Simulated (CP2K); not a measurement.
The system is In2O3.

```
CELL_PARAMETERS angstrom
5.78179 0.00000 0.00000
3.17817 4.82994 0.00000
3.17817 1.71322 4.51588
ATOMIC_POSITIONS crystal
In 0.41758 0.30982 0.34967
In 0.20296 0.09520 0.13505
In 0.70296 0.59520 0.63505
In 0.91758 0.80982 0.84967
O 0.50782 0.98366 0.25510
O 0.20982 0.57966 0.95710
O 0.91182 0.28166 0.55310
O 0.41182 0.07966 0.75510
O 0.70982 0.48366 0.05310
O 0.00782 0.78166 0.45710
```

The cell isn't the ideal one: atoms moved 0.5 Å in one direction.

Base run:

* Program: CP2K 2026.2
* Functional: PBE
* Potentials or basis: POTENTIAL_UZH In GTH-PBE-q13, O GTH-PBE-q6; ccGRB-D basis
* Density cutoff: 9524 eV
* k mesh: 5 × 5 × 5
* Occupations: fermi-dirac, width 0.05 eV
* Spin: no spin polarisation

Its results: band gap on the k mesh 1.47 eV, indirect (least direct gap 1.54 eV); pressure 42.2 GPa; largest force 16.054 eV/Å.

**Question.** The run is repeated on the same cell with these changes: potentials or basis from POTENTIAL_UZH In GTH-PBE-q13, O GTH-PBE-q6; ccGRB-D basis to POTENTIAL_UZH In GTH-PBE-q13, O GTH-PBE-q6; TZV2P-MOLOPT-PBE-GTH basis; basis sets from In ccGRB-D-q13, O ccGRB-D-q6 to In TZV2P-MOLOPT-PBE-GTH-q13, O TZV2P-MOLOPT-PBE-GTH-q6. What comes out?

**Answer.** Band gap on the k mesh 1.23 eV, indirect (least direct gap 1.30 eV); pressure 40.5 GPa; largest force 15.584 eV/Å.

Caveats: the pressure on the cell as given is tens of GPa; spin-orbit coupling is left out, which moves the levels of the heavy elements; the basis of atomic orbitals isn't converged, which shifts pressures, moduli and gaps; forces of over 1 eV/Å show positions far from the minimum, so gaps and moduli don't describe the material at rest.

A k mesh can miss the band edges.

Of two timed runs behind this (PBE band structure; inputs of 10 atoms), the shorter took 74 s of wall time and the longer 8.3 min, on one thread of Arm Neoverse V2. Launch command: `OMP_NUM_THREADS=1 cp2k.psmp -i in2o3_bands.inp -o in2o3_bands.out`. The hosts were shared, so the times are rough.
